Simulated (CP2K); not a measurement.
# Si (I4/mmm) in CP2K: settings compared

Aim: see how the results for Si move with the level of theory and the settings. Levels: r2SCAN, SCAN, TASK. Tasks: band structure.

Everything below comes from runs of CP2K 2026.2. Logs are shortened: lines on timing, memory, paths and dates and some standing lists are left out, and cuts for length are marked.

### Step 1. The crystal as given

It takes space group I4/mmm (No. 139, tetragonal). Conventional cell: a = 3.254 Å, b = 3.254 Å, c = 2.641 Å, α = 90.00°, β = 90.00°, γ = 90.00°. Si (site symmetry 4/mmm) is surrounded by 10 Si at 2.64 to 2.65 Å.

This isn't the form of Si at room conditions, which is diamond.

### Step 2. Band structure, r2SCAN

Input file si_bands.inp:

```
&GLOBAL
  PROJECT si_bands
  RUN_TYPE ENERGY_FORCE
  PRINT_LEVEL LOW
&END GLOBAL
&FORCE_EVAL
  METHOD QS
  STRESS_TENSOR ANALYTICAL
  &DFT
    BASIS_SET_FILE_NAME BASIS_MOLOPT_UZH
    POTENTIAL_FILE_NAME POTENTIAL_UZH
    &MGRID
      CUTOFF 675
      REL_CUTOFF 60
      NGRIDS 4
    &END MGRID
    &QS
      METHOD GPW
      EPS_DEFAULT 1.0E-9
    &END QS
    &KPOINTS
      SCHEME MONKHORST-PACK 13 13 13
      GAMMA_CENTERED T
      SYMMETRY T
      SYMMETRY_BACKEND SPGLIB
    &END KPOINTS
    &SCF
      SCF_GUESS ATOMIC
      EPS_SCF 1.0E-6
      MAX_SCF 100
      ADDED_MOS 8
      CHOLESKY OFF
      EPS_EIGVAL 1.0E-7
      &DIAGONALIZATION ON
        ALGORITHM STANDARD
      &END DIAGONALIZATION
      &MIXING ON
        METHOD BROYDEN_MIXING
        ALPHA 0.4
        BETA 1.5
        NBUFFER 8
      &END MIXING
      &SMEAR ON
        METHOD FERMI_DIRAC
        ELECTRONIC_TEMPERATURE 116.05
      &END SMEAR
    &END SCF
    &XC
      &XC_FUNCTIONAL
        &MGGA_X_R2SCAN
        &END MGGA_X_R2SCAN
        &MGGA_C_R2SCAN
        &END MGGA_C_R2SCAN
      &END XC_FUNCTIONAL
    &END XC
    &PRINT
      &KPOINTS ON
      &END KPOINTS
      &MULLIKEN ON
      &END MULLIKEN
      &MO ON
        ENERGIES T
        OCCUPATION_NUMBERS T
        &EACH
          QS_SCF 0
        &END EACH
        ADD_LAST NUMERIC
      &END MO
      &BAND_STRUCTURE
        FILE_NAME bands.bs
        ADDED_MOS 2
        &KPOINT_SET
          UNITS B_VECTOR
          NPOINTS 10
          SPECIAL_POINT GAMMA 0.00000000 0.00000000 0.00000000
          SPECIAL_POINT X 0.00000000 0.00000000 0.50000000
          SPECIAL_POINT M -0.50000000 0.50000000 0.50000000
          SPECIAL_POINT GAMMA 0.00000000 0.00000000 0.00000000
          SPECIAL_POINT Z 0.41465511 0.41465511 -0.41465511
          SPECIAL_POINT P 0.25000000 0.25000000 0.25000000
          SPECIAL_POINT N 0.00000000 0.50000000 0.00000000
          SPECIAL_POINT Z1 -0.41465511 0.58534489 0.41465511
          SPECIAL_POINT M -0.50000000 0.50000000 0.50000000
        &END KPOINT_SET
        &KPOINT_SET
          UNITS B_VECTOR
          NPOINTS 10
          SPECIAL_POINT X 0.00000000 0.00000000 0.50000000
          SPECIAL_POINT P 0.25000000 0.25000000 0.25000000
        &END KPOINT_SET
      &END BAND_STRUCTURE
    &END PRINT
  &END DFT
  &SUBSYS
    &CELL
      A 2.6527297811 0.0000000000 0.0000000000
      B -1.3384075119 2.2903363560 0.0000000000
      C -0.6571611346 -1.1451681780 2.3008051588
      PERIODIC XYZ
    &END CELL
    &COORD
      SCALED
      Si  0.0000000000 0.0000000000 0.0000000000
    &END COORD
    &KIND Si
      BASIS_SET TZVP-MOLOPT-SCAN-GTH-q4
      POTENTIAL GTH-SCAN-q4
    &END KIND
    &PRINT
      &ATOMIC_COORDINATES ON
      &END ATOMIC_COORDINATES
      &CELL ON
      &END CELL
      &SYMMETRY ON
      &END SYMMETRY
    &END PRINT
  &END SUBSYS
  &PRINT
    &FORCES ON
    &END FORCES
    &STRESS_TENSOR ON
    &END STRESS_TENSOR
  &END PRINT
&END FORCE_EVAL
```

Potentials or basis: POTENTIAL_UZH Si GTH-SCAN-q4; TZVP-MOLOPT-SCAN-GTH basis.

Run with:

```console
OMP_NUM_THREADS=1 cp2k.psmp -i si_bands.inp -o si_bands.out
```

si_bands.out:

```text

 CP2K| version string:                                       CP2K version 2026.2
 CP2K| Input file name                                              si_bands.inp

 GLOBAL| Force Environment number                                              1
 GLOBAL| Basis set file name                                    BASIS_MOLOPT_UZH
 GLOBAL| Potential file name                                       POTENTIAL_UZH
 GLOBAL| MM Potential file name                                     MM_POTENTIAL
 GLOBAL| Coordinate file name                                      __STD_INPUT__
 GLOBAL| Method name                                                        CP2K
 GLOBAL| Project name                                                   si_bands
 GLOBAL| Run type                                                   ENERGY_FORCE
 GLOBAL| FFT library                                                       FFTW3
 GLOBAL| Diagonalization library                                       ScaLAPACK
 GLOBAL| Cholesky decomposition library                                ScaLAPACK
 GLOBAL| DGEMM library                                                      BLAS
 GLOBAL| Direct generalized diagonalization requested                          F
 GLOBAL| Matrix multiplication library                                 ScaLAPACK
 GLOBAL| Global print level                                                  LOW
 GLOBAL| Total number of message passing processes                             1
 GLOBAL| Number of threads for this process                                    1
 GLOBAL| CPU model name                                 Intel(R) Xeon(R) 6975P-C

 CELL| Volume [angstrom^3]:                                            13.978872
 CELL| Vector a [angstrom]:       2.653     0.000     0.000   |a| =     2.652730
 CELL| Vector b [angstrom]:      -1.338     2.290     0.000   |b| =     2.652730
 CELL| Vector c [angstrom]:      -0.657    -1.145     2.301   |c| =     2.652730
 CELL| Angle (b,c), alpha [degree]:                                   104.343234
 CELL| Angle (a,c), beta  [degree]:                                   104.343234
 CELL| Angle (a,b), gamma [degree]:                                   120.300802
 CELL| Numerically orthorhombic:                                              NO
 CELL| Periodicity                                                           XYZ

 CELL_REF| Volume [angstrom^3]:                                        13.978872
 CELL_REF| Vector a [angstrom     2.653     0.000     0.000   |a| =     2.652730
 CELL_REF| Vector b [angstrom    -1.338     2.290     0.000   |b| =     2.652730
 CELL_REF| Vector c [angstrom    -0.657    -1.145     2.301   |c| =     2.652730
 CELL_REF| Angle (b,c), alpha [degree]:                               104.343234
 CELL_REF| Angle (a,c), beta  [degree]:                               104.343234
 CELL_REF| Angle (a,b), gamma [degree]:                               120.300802
 CELL_REF| Numerically orthorhombic:                                          NO
 CELL_REF| Periodicity                                                       XYZ
[... 9 lines left out ...]
 TOTAL NUMBERS AND MAXIMUM NUMBERS

  Total number of            - Atomic kinds:                                   1
                             - Atoms:                                          1
                             - Shell sets:                                     1
                             - Shells:                                         7
                             - Primitive Cartesian functions:                  4
                             - Cartesian basis functions:                     18
                             - Spherical basis functions:                     17

  Maximum angular momentum of- Orbital basis functions:                        2
                             - Local part of the GTH pseudopotential:          0
                             - Non-local part of the GTH pseudopotential:      2

 MODULE QUICKSTEP: ATOMIC COORDINATES IN ANGSTROM

   Atom Kind Element         X             Y             Z       Z(eff)     Mass
      1    1 Si   14      0.000000      0.000000      0.000000   4.0000  28.0855

 Crystal Symmetry Information
       International Symbol:                                              I4/mmm
       Point Group Symbol:                                                 4/mmm
       Schoenflies Symbol:                                                D4h^17
       Number of Symmetry Operations:                                         16

 SCF PARAMETERS         Density guess:                                    ATOMIC
                        --------------------------------------------------------
                        max_scf:                                             100
[... 7 lines left out ...]
                        --------------------------------------------------------
[... 70 lines left out ...]

 Number of electrons:                                                          4
 Number of occupied orbitals:                                                  2
 Number of molecular orbitals:                                                10

 Number of orbital functions:                                                 17
 Number of independent orbital functions:                                     17

 SCF WAVEFUNCTION OPTIMIZATION

  Step     Update method      Time    Convergence         Total energy    Change
  ------------------------------------------------------------------------------
     1 NoMix/Diag. 0.40E+00    4.7     1.38432311        -4.1272835691 -4.13E+00
     2 Broy./Diag. 0.40E+00    4.8     0.04342638        -4.0208338611  1.06E-01
     3 Broy./Diag. 0.40E+00    4.8     0.00763689        -3.9277138001  9.31E-02
     4 Broy./Diag. 0.40E+00    4.8     0.00423687        -3.9204707024  7.24E-03
     5 Broy./Diag. 0.40E+00    4.8     0.01370475        -3.9143221031  6.15E-03
     6 Broy./Diag. 0.40E+00    4.9     0.00010388        -3.9138296820  4.92E-04
     7 Broy./Diag. 0.40E+00    5.0     0.00012301        -3.9134467297  3.83E-04
     8 Broy./Diag. 0.40E+00    4.9     0.00007375        -3.9134091853  3.75E-05
     9 Broy./Diag. 0.40E+00    4.9     0.00003841        -3.9133510660  5.81E-05
    10 Broy./Diag. 0.40E+00    4.8     0.00000344        -3.9133528883 -1.82E-06
    11 Broy./Diag. 0.40E+00    4.8     0.00000042        -3.9133546350 -1.75E-06

  *** SCF run converged in    11 steps ***

  Electronic density on regular grids:         -3.9999999999        0.0000000001
  Core density on regular grids:                3.9999999928       -0.0000000072
  Total charge density on r-space grids:       -0.0000000071
  Total charge density g-space grids:          -0.0000000071

  Overlap energy of the core charge distribution:               0.00000000000002
  Self energy of the core charge distribution:                -10.22431796672519
  Core Hamiltonian energy:                                      2.19579798162240
  Hartree energy:                                               5.34790015802541
  Exchange-correlation energy:                                 -1.23272723450137
  Electronic entropic energy:                                  -0.00000757327742
  Fermi energy:                                                 0.36072143471739

  Total energy:                                                -3.91335463498159
  Total energy (extrapolated to T->0):                         -3.91335084834288

 MO| EIGENVALUES AND OCCUPATION NUMBERS FOR K POINT 1
 MO|
 MO|  Index      Eigenvalue [a.u.]        Eigenvalue [eV]             Occupation
 MO|      1               0.213988               5.822907               2.000000
 MO|      2               0.237802               6.470924               2.000000
 MO|      3               0.375077              10.206360               0.000000
 MO|      4               0.458879              12.486729               0.000000
 MO|      5               0.500338              13.614895               0.000000
 MO|      6               0.743001              20.218074               0.000000
 MO|      7               1.322731              35.993337               0.000000
 MO|      8               1.381929              37.604203               0.000000
 MO|      9               1.448009              39.402340               0.000000
 MO|     10               1.749504              47.606438               0.000000
 MO| Sum:                                                               4.000000
 MO| E(Fermi):            0.360721 a.u.          9.815729 eV
 MO| Band gap:            0.137275 a.u.          3.735436 eV
[... 207 lines left out ...]
 MO|  Index      Eigenvalue [a.u.]        Eigenvalue [eV]             Occupation
 MO|      1               0.234145               6.371417               2.000000
 MO|      2               0.282595               7.689796               2.000000
 MO|      3               0.337395               9.180985               2.000000
 MO|      4               0.373930              10.175150               0.000000
 MO|      5               0.499866              13.602032               0.000000
 MO|      6               0.871586              23.717072               0.000000
 MO|      7               1.288338              35.057461               0.000000
 MO|      8               1.307307              35.573637               0.000000
 MO|      9               1.424825              38.771470               0.000000
 MO|     10               1.719304              46.784633               0.000000
 MO| Sum:                                                               6.000000
 MO| E(Fermi):            0.360721 a.u.          9.815729 eV
 MO| Band gap:            0.054800 a.u.          1.491189 eV

 [... the levels of further k-points ...]

 !-----------------------------------------------------------------------------!
                     Mulliken Population Analysis

 #  Atom  Element  Kind  Atomic population                           Net charge
       1     Si       1          4.000000                              0.000000
 # Total charge                              4.000000                  0.000000

 !-----------------------------------------------------------------------------!

 KPOINTS| Band Structure Calculation
 KPOINTS| Number of k-point sets                                               2
 KPOINTS| Number of added MOs/bands                                            2
 KPOINTS| Number of k-points in set    1                                      81
 KPOINTS| In units of b-vector [2pi/Bohr]
 KPOINTS| Special point     1       GAMMA     0.000000     0.000000     0.000000
 KPOINTS| Special point     2           X     0.000000     0.000000     0.500000
 KPOINTS| Special point     3           M    -0.500000     0.500000     0.500000
 KPOINTS| Special point     4       GAMMA     0.000000     0.000000     0.000000
 KPOINTS| Special point     5           Z     0.414655     0.414655    -0.414655
 KPOINTS| Special point     6           P     0.250000     0.250000     0.250000
 KPOINTS| Special point     7           N     0.000000     0.500000     0.000000
 KPOINTS| Special point     8          Z1    -0.414655     0.585345     0.414655
 KPOINTS| Special point     9           M    -0.500000     0.500000     0.500000
 KPOINTS| Number of k-points in set    2                                      11
 KPOINTS| In units of b-vector [2pi/Bohr]
 KPOINTS| Special point     1           X     0.000000     0.000000     0.500000
 KPOINTS| Special point     2           P     0.250000     0.250000     0.250000

 ENERGY| Total FORCE_EVAL ( QS ) energy [hartree]             -3.913354577182250

 FORCES| Atomic forces [hartree/bohr]
 FORCES|   Atom     x               y               z               |f|
 FORCES|      1 -1.86455762E-15 -1.46928139E-15 -1.12248766E-15   2.62589822E-15
 FORCES| Sum    -1.86455762E-15 -1.46928139E-15 -1.12248766E-15
 FORCES| Total atomic force                                       2.62589822E-15

 STRESS| Analytical stress tensor [bar]
 STRESS|                        x                   y                   z
 STRESS|      x        5.63782476764E+03  -3.38598456260E+04  -9.42421291256E-03
 STRESS|      y       -3.38598456260E+04  -3.39192990515E+04   2.75985412544E-02
 STRESS|      z       -9.42421291256E-03   2.75985412544E-02   2.50681323210E+04
 STRESS| 1/3 Trace                                            -1.07111398763E+03
 STRESS| Determinant                                          -3.35341472354E+13

 STRESS| Eigenvectors and eigenvalues of the analytical stress tensor [bar]
 STRESS|                        1                   2                   3
 STRESS| Eigenvalues  -5.33540085819E+04   2.50681322119E+04   2.50725344071E+04
 STRESS|      x           0.497802979191      0.004317158922      0.867279399068
 STRESS|      y           0.867290144017     -0.002477658941     -0.497796813266
 STRESS|      z          -0.000000245397      0.999987611596     -0.004977615385
```

Wall time 65 s (1 thread of Intel Xeon 6975P-C (Granite Rapids), shared host); peak memory 0.29 GiB.

What came out:

- Free energy: -106.4878 eV
- Pressure: -0.1 GPa
- Band gap on the k mesh: none (metal or under the smearing width)

Levels at the corners of the path, in eV from the Fermi level:
```
point  band 1  band 2  band 3  band 4  band 5
    Γ  -15.71   10.75   10.75   11.06   14.50
    X   -9.10   -7.99    9.56   12.55   13.59
    M   -2.69   -2.69   -1.42    2.37    4.42
    Γ  -15.71   10.75   10.75   11.06   14.50
    Z   -2.09   -2.09   -1.43   -0.23    3.25
    P   -4.30   -3.16   -2.64   -2.64   21.12
    N   -7.02   -6.41    5.03    7.11    7.59
   Z1   -2.09   -2.09   -1.43   -0.23    3.25
    M   -2.69   -2.69   -1.42    2.37    4.42
    X   -9.10   -7.99    9.56   12.55   13.59
    P   -4.30   -3.16   -2.64   -2.64   21.12
```

Caveat: the basis of atomic orbitals isn't converged, which shifts pressures, moduli and gaps.

### Step 3. Band structure, SCAN

si_bands.inp: that of step 2 with these lines changed.

```diff
@@ -44,3 +44,3 @@
         METHOD FERMI_DIRAC
-        ELECTRONIC_TEMPERATURE 116.05
+        ELECTRONIC_TEMPERATURE 1160.45
       &END SMEAR
@@ -49,6 +49,6 @@
       &XC_FUNCTIONAL
-        &MGGA_X_R2SCAN
-        &END MGGA_X_R2SCAN
-        &MGGA_C_R2SCAN
-        &END MGGA_C_R2SCAN
+        &MGGA_X_SCAN
+        &END MGGA_X_SCAN
+        &MGGA_C_SCAN
+        &END MGGA_C_SCAN
       &END XC_FUNCTIONAL
@@ -73,3 +73,3 @@
           UNITS B_VECTOR
-          NPOINTS 10
+          NPOINTS 8
           SPECIAL_POINT GAMMA 0.00000000 0.00000000 0.00000000
@@ -86,3 +86,3 @@
           UNITS B_VECTOR
-          NPOINTS 10
+          NPOINTS 8
           SPECIAL_POINT X 0.00000000 0.00000000 0.50000000
@@ -101,3 +101,2 @@
     &COORD
-      SCALED
       Si  0.0000000000 0.0000000000 0.0000000000
```

Potentials or basis: POTENTIAL_UZH Si GTH-SCAN-q4; TZVP-MOLOPT-SCAN-GTH basis.

Run with:

```console
OMP_NUM_THREADS=1 cp2k.psmp -i si_bands.inp -o si_bands.out
```

Run time: 70 s. Hardware: 1 thread of Intel Xeon 6975P-C (Granite Rapids), shared host; peak memory 0.29 GiB.

The run converged. Its results:

```yaml
Free_energy: -106.4547 eV
Pressure: 2.5 GPa
Band_gap_on_the_k_mesh: none (metal or under the smearing width)
```

Stress tensor (GPa, compression positive):
```
2.41 0.27 0.00
0.27 2.72 0.00
0.00 0.00 2.25
```

Levels at the corners of the path, in eV from the Fermi level:
| point | band 1 | band 2 | band 3 | band 4 | band 5 |
| --- | --- | --- | --- | --- | --- |
| Γ | -15.52 | 10.65 | 10.65 | 10.92 | 14.17 |
| X | -8.94 | -7.91 | 9.31 | 12.37 | 13.58 |
| M | -2.62 | -2.62 | -1.36 | 2.41 | 4.27 |
| Γ | -15.52 | 10.65 | 10.65 | 10.92 | 14.17 |
| Z | -2.03 | -2.03 | -1.27 | -0.35 | 3.28 |
| P | -4.07 | -3.24 | -2.63 | -2.63 | 20.92 |
| N | -6.83 | -6.41 | 4.98 | 7.02 | 7.56 |
| Z1 | -2.03 | -2.03 | -1.27 | -0.35 | 3.28 |
| M | -2.62 | -2.62 | -1.36 | 2.41 | 4.27 |
| X | -8.94 | -7.91 | 9.31 | 12.37 | 13.58 |
| P | -4.07 | -3.24 | -2.63 | -2.63 | 20.92 |

Caveat: the basis of atomic orbitals isn't converged, which shifts pressures, moduli and gaps.

(Part 1 of 2 ends here.)
